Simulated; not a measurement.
# Al2O3 (R-3) in the unnamed code: further runs, part 2 of 2

The unnamed code. The steps go on from the part before.

## 5. Relaxation of cell and atoms, PBE

The input, input.yaml:

```yaml
crystal:
  lattice:
    - [2.3988000139, 1.3849478338, 4.4627087]
    - [-2.3988000139, 1.3849478338, 4.4627087]
    - [0.0, -2.7698956675, 4.4627087]
  atoms:
    - { symbol: Al, position: [0.69319815, 0.69319815, 0.69319815] }
    - { symbol: Al, position: [0.30680185, 0.30680185, 0.30680185] }
    - { symbol: Al, position: [0.5, 0.5, 0.5] }
    - { symbol: Al, position: [0.0, 0.0, 0.0] }
    - { symbol: O, position: [0.10797252, 0.39603771, 0.72036147] }
    - { symbol: O, position: [0.27963853, 0.89202748, 0.60396229] }
    - { symbol: O, position: [0.60396229, 0.27963853, 0.89202748] }
    - { symbol: O, position: [0.39603771, 0.72036147, 0.10797252] }
    - { symbol: O, position: [0.72036147, 0.10797252, 0.39603771] }
    - { symbol: O, position: [0.89202748, 0.60396229, 0.27963853] }
hamiltonian:
  xc: pbe
  pseudopotentials: { kind: paw, source: jth }
kpoints:
  mp_grid: { grid: [7, 7, 7] }
scf:
  occupations: { method: fermi_dirac, width: 0.05 }
output:
  forces: true
  stress: true
  eigenvalues: true
relax:
  f_tol: 0.01
  max_steps: 40
  cell: { stress_tol: 0.05 }
```

Potentials or basis: JTH PAW.

On the command line:

```bash
dft run input.yaml --threads 4 --pin off --max-ram 11264MiB --backend cpu --events-out ev --progress --plain --runs-dir out
```

The program printed:

```text
Warning: the checks of this Al dataset prove no rule for summing its radial tables, as where they were carried onto another mesh than they were made on, and Gregory's rule is taken, under which a leading mesh point left out moves its sums only by what lay on the interval it spanned. That does not make them correct, and they differ from Quantum ESPRESSO's on this file; a re-export a fraction of a mesh step off can move them. hamiltonian.pseudopotentials.radial_quadrature: simpson_from_first_knot sums it by `pw.x`'s rule; on a PAW file no value gives `pw.x`'s numbers. What more to know: hamiltonian.pseudopotentials.radial_quadrature, in the input reference
Warning: the checks of this O dataset prove no rule for summing its radial tables, as where they were carried onto another mesh than they were made on, and Gregory's rule is taken, under which a leading mesh point left out moves its sums only by what lay on the interval it spanned. That does not make them correct, and they differ from Quantum ESPRESSO's on this file; a re-export a fraction of a mesh step off can move them. hamiltonian.pseudopotentials.radial_quadrature: simpson_from_first_knot sums it by `pw.x`'s rule; on a PAW file no value gives `pw.x`'s numbers. What more to know: hamiltonian.pseudopotentials.radial_quadrature, in the input reference
Warning: RAYON_NUM_THREADS=4 ignored (pool sized by the plan → 4); use --threads N
Engine: dft, aarch64-unknown-linux-gnu
Pseudopotentials: kind: paw
Pseudopotential: Al, paw, valence charge 3, recommended cutoff 570 eV (normal), Al.paw
Pseudopotential: O, paw, valence charge 6, recommended cutoff 1380 eV (normal), O.paw
Functional definition: PBE
  parameter kappa = 0.804
  parameter beta = 0.06672455060314922
  exchange = pbe_x(kappa = kappa, mu = beta*pi^2/3)
  correlation = pbe_c(beta = beta)
Crystal: 10 atoms, lattice volume = 88.956 Å³
Basis set: ecut = 1380 eV, 10335 PW (Γ), exchange–correlation on 128×128×128 points (8 copies of the dense FFT grid, shifted against one another)
Bands: 34, of which v1, the nominal top of the filled ones, is band 24 counted from 1 (23 counted from 0)
Symmetry: 6 space group operations
Space group: R-3 (ITA 148), of the structure as read, at distance tolerance 4.5e-5 Å
k-points: 60 of 343
Non-local potential: Al, projectors of the file, l = 0: 2, l = 1: 2
Non-local potential: O, projectors of the file, l = 0: 2, l = 1: 2
PAW form: soft (Blöchl's): semilocal exchange-correlation on the pseudo side does not see the compensation charge
PAW one-centre angular grid: Al, 110 points (default); XC on 64 Gauss nodes
PAW one-centre angular grid: O, 110 points (default); XC on 64 Gauss nodes
Initial density: superposition of atomic densities (chi_scale 0.1, normalization cell, long waves kept (reshape's long-wave potential 0.01 eV rms))
Initial wavefunctions: pseudopotential atomic-orbital guess
Functional: x = pbe(κ = 0.804, μ = 0.2195149727645171), c = pbe(β = 0.06672455060314922)
SCF iter   1: F=—  HF=-5572.724942 eV  |F-HF|=—  |Δ(HF+E_count)|=         —  Δρ=1.28e-1  dr2=1.40e1  ethr=3.10e-3  ⟨swp⟩=10.2  Hψ=15011  notcnv=0  defer=38
preconditioner: auto → Resta (q_TF=auto, 2.462 Å⁻¹)  ε∞=3.2  [insulator: Δε(μ)=7.181 eV  Ē_g=18.344 eV  σ=0.050 eV  W_gap=1.00  n_scr=20 (ndim 8)  ℏωp=27.3 eV  f_vac=0.003  D(μ)=0.00/eV (n_scr^D=0)  ε∞_Penn≈3.2]
SCF iter   2: F=—  HF=-5568.739344 eV  |F-HF|=—  |Δ(HF+E_count)|=    3.99e0  Δρ=4.41e-2  dr2=9.25e-1  ethr=3.10e-3  ⟨swp⟩=4.2  Hψ=5403  notcnv=0  defer=216
SCF iter   3: F=—  HF=-5568.684690 eV  |F-HF|=—  |Δ(HF+E_count)|=   5.47e-2  Δρ=2.20e-2  dr2=2.72e-1  ethr=1.93e-3  ⟨swp⟩=2.0  Hψ=2208  notcnv=0  defer=216
SCF iter   4: F=—  HF=-5568.703002 eV  |F-HF|=—  |Δ(HF+E_count)|=   1.83e-2  Δρ=2.10e-3  dr2=2.81e-3  ethr=5.66e-4  ⟨swp⟩=3.0  Hψ=3497  notcnv=0  defer=216
[... 51 lines left out ...]
relax step   5: F+E_penalty+E_count = -5568.78582636 eV  Δ(F+E_penalty+E_count) = -8.663e-4 eV  max|allowed force component| = 6.954e-3 eV/Å  Δτ_max = 0.0000 Å  P = +0.010 GPa  Ω = 92.211 Å³  stress off target by 2.59e-2 GPa  SCF on the basis re-selected at this cell (its energy is not comparable with the rows above)  (5 SCF iters)
basis re-selected at this cell: Δ(F+E_penalty+E_count) = -8.663e-4 eV, ΔP = +0.000 GPa vs the last step (what re-selecting the basis moved, of the pressure what is left beyond the Pulay correction that the steps carried, after the strain that the cell walked since its last selection, with what the two solves' SCF thresholds leave and, on support functions, any second-order correction that the steps lacked; it is no measure of the basis error at this ecutwfc). The dense FFT grid was sized anew with the basis: this SCF ran on 72×72×72 points, the steps before it on 64×64×64, so part of this shift can come from that change (see relax.cell in the input reference). This SCF's stress stands 2.59e-2 GPa from its target on what of the cell is left free (relax.cell.stress_tol is 5.00e-2 GPa) and its largest allowed force component is 6.95e-3 eV/Å (relax.f_tol is 1.00e-2 eV/Å): within both
SCF converged after 5 iterations
Free energy (F): -5568.785826 eV
Harris-Foulkes:  -5568.785826 eV  (|F-HF|=4.42e-10)
Internal energy: -5568.785826 eV  (E = F + TS)
E sigma→0 (E₀):  -5568.785826 eV
Fermi energy:    9.457889 eV
--- Per-component energies (eV) ---
  E_band       = 16.470813
  E_kinetic    = 1371.470025
  E_local      = -2431.997493  (includes V_loc(G=0)·N_el)
  E_nonlocal   = 381.158018
  E_hartree    = 814.820987
  E_xc         = -612.328155
  E_vxc        = -764.836973  (∫ρ·V_xc dr)
  E_paw        = -2823.194067  (= ΣΔE_a)
  E_vpaw       = -168.964792  (= ΣTr[D̂ρ^β])
  E_aug_tail   = -0.000082  (compensation charges beyond the density's cutoff)
  E_ewald      = -2268.715060
  E_smearing   = -0.000000  (= −TS)
  E_closure    = 0.000000  (closes the sum)
  Σ components = -5568.785826   (vs F -5568.785826, Δ=0.00e0)
--- Forces (eV/Å), atoms counted from 1 ---
  atom   1  Al    -0.00000000     0.00000000     0.00695437
  atom   2  Al     0.00000000    -0.00000000    -0.00695437
  atom   3  Al    -0.00000000     0.00000000    -0.00000000
  atom   4  Al     0.00000000     0.00000000    -0.00000000
  atom   5  O     -0.00066823    -0.00305064    -0.00068154
  atom   6  O     -0.00297605    -0.00094662     0.00068154
  atom   7  O      0.00230782    -0.00210402     0.00068154
  atom   8  O     -0.00230782     0.00210402    -0.00068154
  atom   9  O      0.00297605     0.00094662    -0.00068154
  atom  10  O      0.00066823     0.00305064     0.00068154
  max |Σ_I F_I| component: 1.70e-17 eV/Å
--- Stress (GPa, compression-positive) ---
        0.025912      -0.000000      -0.000000
        0.000000       0.025912      -0.000000
       -0.000000      -0.000000      -0.022290
  P = ⅓ Tr σ = 0.0098 GPa (0.098 kbar)
--- Band table (eV; the first three rows and the last of 60) ---
  k-point 0: bands = ["-12.4334", "-10.1869", "-9.8536", "-9.8536", "-9.8384", "-9.8384", "0.0715", "1.1569", "1.6241", "1.6241", "1.8973", "2.2311", "2.2311", "3.5349", "3.8367", "5.2055", "5.2055", "5.5799", "5.5799", "5.8100", "5.8100", "6.4704", "6.5188", "6.5188", "12.1841", "15.2776", "17.0208", "17.8825", "17.8825", "18.1176", "18.5023", "19.0689", "19.0689", "19.1797"]
  k-point 1: bands = ["-12.3371", "-10.2197", "-10.0350", "-9.9868", "-9.7637", "-9.7305", "0.1318", "1.0396", "1.4104", "1.5795", "2.1002", "2.4104", "2.5558", "3.7988", "4.1541", "4.9021", "5.0682", "5.4662", "5.5843", "5.6295", "5.6982", "6.2648", "6.4790", "6.5116", "12.6495", "15.5907", "16.6083", "17.5289", "17.8433", "17.9602", "18.4392", "18.9049", "19.2207", "19.5694"]
  k-point 2: bands = ["-12.0615", "-10.5566", "-10.1145", "-10.0508", "-9.7576", "-9.6850", "0.2889", "0.7680", "1.4754", "1.6934", "2.0412", "3.0231", "3.2368", "4.1579", "4.4062", "4.5077", "4.7360", "4.9620", "5.3067", "5.5549", "5.6907", "6.0215", "6.4033", "6.4389", "13.6915", "16.0695", "16.1545", "16.7666", "17.3617", "17.7826", "18.4176", "18.6342", "19.0837", "19.5752"]
  k-point 59: bands = ["-11.9775", "-10.7433", "-10.1110", "-10.0451", "-9.7281", "-9.6907", "0.6635", "1.2152", "1.9147", "2.1282", "2.4700", "2.5556", "2.9821", "3.6258", "3.8720", "4.3193", "4.5728", "4.8433", "5.2709", "5.3457", "5.6191", "5.7136", "6.2866", "6.4297", "14.6700", "14.9545", "16.6722", "17.6107", "17.9288", "18.2871", "18.3868", "18.6653", "19.1868", "19.3349"]
--- Relaxed structure (4 steps of the walk, 4 accepted, 1 SCFs on fresh bases) ---
  F+E_penalty+E_count = -5568.78582636 eV   max|allowed force component| = 6.954e-3 eV/Å   (the final SCF, on the basis selected at the relaxed cell)
  cell:  # Å, volume = 92.2109 Å³
    - [2.4254544471662176, 1.4003367779954896, 4.52486047325091]
    - [-2.4254544471662176, 1.4003367779954896, 4.52486047325091]
    - [-1.280113189576668e-19, -2.800673555940283, 4.524860473266599]
  atoms:
    - { symbol: Al, position: [0.6928829042092659, 0.6928829042092659, 0.6928829042092659] }
    - { symbol: Al, position: [0.3071170957907342, 0.3071170957907342, 0.3071170957907342] }
    - { symbol: Al, position: [0.5, 0.5, 0.5] }
    - { symbol: Al, position: [2.8759279385723136e-21, -5.138987441419722e-22, -1.7546614244380784e-21] }
    - { symbol: O, position: [0.10797249336851733, 0.39605278864631177, 0.7201554322001278] }
    - { symbol: O, position: [0.27984456779987243, 0.8920275066314829, 0.6039472113536885] }
    - { symbol: O, position: [0.6039472113536883, 0.27984456779987243, 0.8920275066314829] }
    - { symbol: O, position: [0.3960527886463118, 0.7201554322001278, 0.10797249336851716] }
    - { symbol: O, position: [0.7201554322001278, 0.10797249336851733, 0.39605278864631177] }
    - { symbol: O, position: [0.8920275066314829, 0.6039472113536885, 0.2798445677998723] }
```

Run time: 72 s. Hardware: 4 threads of Arm Neoverse V2, shared host; peak memory 1.4 GiB.

Results:

| Property | Result |
| --- | --- |
| Free energy | -5568.7858 eV |
| Relaxed volume | 9.22 Å³/atom |
| Relaxed cell | a = 5.321 Å, b = 5.321 Å, c = 5.321 Å, α = 54.23°, β = 54.23°, γ = 54.23° |
| Space group after relaxing (to 0.05 Å) | R-3 (No. 148) |
| Energy gained by relaxing | 8.0 meV/atom |
| Ionic steps | 5 |
| Pressure after relaxing | 0.0 GPa |
| Largest force after relaxing | 0.007 eV/Å |
| Band gap on the k mesh | 5.65 eV, indirect (least direct gap 5.67 eV) |

Forces in eV/Å, atoms in the order of the input:
```
Al   0.000  0.000  0.007
Al   0.000  0.000 -0.007
Al   0.000  0.000  0.000
Al   0.000  0.000  0.000
O   -0.001 -0.003 -0.001
O   -0.003 -0.001  0.001
O    0.002 -0.002  0.001
O   -0.002  0.002 -0.001
O    0.003  0.001 -0.001
O    0.001  0.003  0.001
```

Step by step:
| step | energy change (eV) | largest force (eV/Å) | volume (Å³) |
| --- | --- | --- | --- |
| 1 | 0.0000 | 0.2509 | 88.96 |
| 2 | -0.0530 | 0.1400 | 90.31 |
| 3 | -0.0794 | 0.0151 | 92.11 |
| 4 | -0.0795 | 0.0070 | 92.21 |
| 5 | -0.0804 | 0.0070 | 92.21 |

Final structure:
```cif
data_structure
_symmetry_space_group_name_H-M 'P 1'
_symmetry_Int_Tables_number 1
_cell_length_a 5.3215
_cell_length_b 5.3215
_cell_length_c 5.3215
_cell_angle_alpha 54.231
_cell_angle_beta 54.231
_cell_angle_gamma 54.231
_cell_volume 92.21
loop_
_atom_site_label
_atom_site_type_symbol
_atom_site_fract_x
_atom_site_fract_y
_atom_site_fract_z
_atom_site_occupancy
Al1 Al 0.69288 0.69288 0.69288 1
Al2 Al 0.30712 0.30712 0.30712 1
Al3 Al 0.50000 0.50000 0.50000 1
Al4 Al 0.00000 0.00000 0.00000 1
O1 O 0.10797 0.39605 0.72016 1
O2 O 0.27984 0.89203 0.60395 1
O3 O 0.60395 0.27984 0.89203 1
O4 O 0.39605 0.72016 0.10797 1
O5 O 0.72016 0.10797 0.39605 1
O6 O 0.89203 0.60395 0.27984 1
```

Levels at points of the mesh, in eV from the valence-band top:
```tsv
k point	band 21	band 22	band 23	band 24	band 25	band 26	band 27	band 28
(0.00, 0.00, 0.00)	-0.72	-0.06	-0.01	-0.01	5.65	8.74	10.49	11.35
```

Caveat: odd divisions of the mesh miss points on the zone boundary, where band edges often lie, so the gap on the mesh can be too wide; the plane-wave basis is chosen anew once the cell has moved, so the energies of steps on either side of that aren't comparable.

## 6. Relaxation of cell and atoms, PBE

input.yaml: that of step 5 with these lines changed.

```diff
@@ -18,3 +18,3 @@
   xc: pbe
-  pseudopotentials: { kind: paw, source: jth }
+  pseudopotentials: { kind: nc, source: spms }
 kpoints:
```

Potentials or basis: SPMS NC.

On the command line:

```bash
dft run input.yaml --threads 4 --pin off --max-ram 11264MiB --backend cpu --events-out ev --progress --plain --runs-dir out
```

Run time: 75 s. Hardware: 4 threads of Arm Neoverse V2, shared host; peak memory 0.95 GiB.

The run converged. Its results:

| Property | Result |
| --- | --- |
| Free energy | -2969.3535 eV |
| Relaxed volume | 9.20 Å³/atom |
| Relaxed cell | a = 5.317 Å, b = 5.317 Å, c = 5.317 Å, α = 54.23°, β = 54.23°, γ = 54.23° |
| Space group after relaxing (to 0.05 Å) | R-3 (No. 148) |
| Energy gained by relaxing | 6.8 meV/atom |
| Ionic steps | 8 |
| Pressure after relaxing | 0.0 GPa |
| Band gap on the k mesh | 5.73 eV, indirect (least direct gap 5.74 eV) |

Step by step:
| step | energy change (eV) | largest force (eV/Å) | volume (Å³) |
| --- | --- | --- | --- |
| 1 | 0.0000 | 0.2173 | 88.96 |
| 2 | -0.0408 | 0.1229 | 90.21 |
| 3 | -0.0576 | 0.0205 | 91.82 |
| 4 | -0.0574 | 0.0102 | 91.89 |
| 5 | -0.0575 | 0.0026 | 91.88 |
| 6 | -0.0684 | 0.0029 | 91.88 |
| 7 | -0.0682 | 0.0009 | 91.99 |
| 8 | -0.0684 | 0.0009 | 91.99 |

Final structure:
```yaml
crystal:
  lattice:
    - [2.42348, 1.39920, 4.52126]
    - [-2.42348, 1.39920, 4.52126]
    - [0.00000, -2.79839, 4.52126]
  atoms:
    - { symbol: Al, position: [0.69299, 0.69299, 0.69299] }
    - { symbol: Al, position: [0.30701, 0.30701, 0.30701] }
    - { symbol: Al, position: [0.50000, 0.50000, 0.50000] }
    - { symbol: Al, position: [0.00000, 0.00000, 0.00000] }
    - { symbol: O, position: [0.10782, 0.39613, 0.72016] }
    - { symbol: O, position: [0.27984, 0.89218, 0.60387] }
    - { symbol: O, position: [0.60387, 0.27984, 0.89218] }
    - { symbol: O, position: [0.39613, 0.72016, 0.10782] }
    - { symbol: O, position: [0.72016, 0.10782, 0.39613] }
    - { symbol: O, position: [0.89218, 0.60387, 0.27984] }
```

Levels at points of the mesh, in eV from the valence-band top:
```csv
k point,band 22,band 23,band 24,band 25,band 26,band 27
"(0.00, 0.00, 0.00)",-0.06,-0.01,-0.01,5.73,8.82,10.56
```

Caveat: odd divisions of the mesh miss points on the zone boundary, where band edges often lie, so the gap on the mesh can be too wide; the plane-wave basis is chosen anew once the cell has moved, so the energies of steps on either side of that aren't comparable; the pressure holds a Pulay correction of +0.5 GPa for the finite cutoff.

## 7. Overview

| potentials or basis | cutoff (eV) | gap on the mesh (eV) | pressure (GPa) | relaxed volume (Å³/atom) | largest force (eV/Å) |
| --- | --- | --- | --- | --- | --- |
| unnamed-code PAW | 420 | 5.66 | 0.0 | 9.21 | - |
| unnamed-code PAW earlier set | 1050 | 5.67 | 0.0 | 9.22 | - |
| SSSP efficiency PAW | 680 | 5.63 | 0.0 | 9.24 | 0.01 |
| JTH PAW | 1380 | 5.65 | 0.0 | 9.22 | 0.01 |
| SPMS NC | 1034 | 5.73 | 0.0 | 9.20 | - |

Alike in all rows: task relaxation of cell and atoms; level PBE; no spin polarisation; cell relaxed; k mesh 7 × 7 × 7; smearing fermi-dirac 0.05 eV.

Caveats: odd divisions of the mesh miss points on the zone boundary, where band edges often lie, so the gap on the mesh can be too wide; the plane-wave basis is chosen anew once the cell has moved, so the energies of steps on either side of that aren't comparable.

Total energies depend on the potentials used, so only differences within one code and one set of settings carry meaning.
